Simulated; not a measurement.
# GdSi2Rh2: the effect of target pressure

Crystal: GdSi2Rh2.

```
Gd Rh Si
1.0
    -2.02712    2.02712    5.00637
     2.02712   -2.02712    5.00637
     2.02712    2.02712   -5.00637
Gd Rh Si
1 2 2
Direct
  0.00000 0.00000 0.00000
  0.25000 0.75000 0.50000
  0.75000 0.25000 0.50000
  0.37687 0.37687 0.00000
  0.62313 0.62313 0.00000
```

The cell is a database's computed one.

Alike in all runs:

| Quantity | Value |
| --- | --- |
| Program | unnamed code |
| Task | relaxation of cell and atoms |
| Functional | PBE |
| Potentials or basis | built-in PAW |
| Cutoff | 420 eV (not typed: the program's choice for these potentials) |
| k mesh | 9 × 9 × 9 |
| Occupations | fermi-dirac, width 0.05 eV |
| Spin | collinear spin, ferromagnetic start |
| Starting moments | [7.0, 0.6, 0.6, 0.0, 0.0] μB |

Each run relaxes the cell or the atoms first.

Problem. One run gave: relaxed volume 14.45 Å³/atom; moment 7.08 μB. Which target pressure did it use?
A. 2 GPa
B. 10 GPa
C. 30 GPa
D. 5 GPa
E. 0 GPa

Solution. C.

```tsv
target pressure	relaxed volume (Å³/atom)	moment (μB)
0 GPa	16.68	7.12
2 GPa	16.46	7.13
5 GPa	16.17	7.13
10 GPa	15.73	7.12
20 GPa	15.02	7.11
30 GPa	14.45	7.08
```

Caveats: the plane-wave basis is chosen anew once the cell has moved, so the energies of steps on either side of that aren't comparable; without U or exact exchange the f levels are misplaced, which can close gaps and shift moments and volumes.

Time and hardware: 6 timed runs behind this (PBE cell relaxation; inputs of 5 atoms) took 2.1 to 3.4 min of wall time each (median 2.8 min), on 2 threads of Arm Neoverse V1. Launch command: `dft run input.yaml --threads 2 --pin off --max-ram 5632MiB --backend cpu --events-out ev --progress --plain --runs-dir out`. The hosts were shared, and the program was a development build.
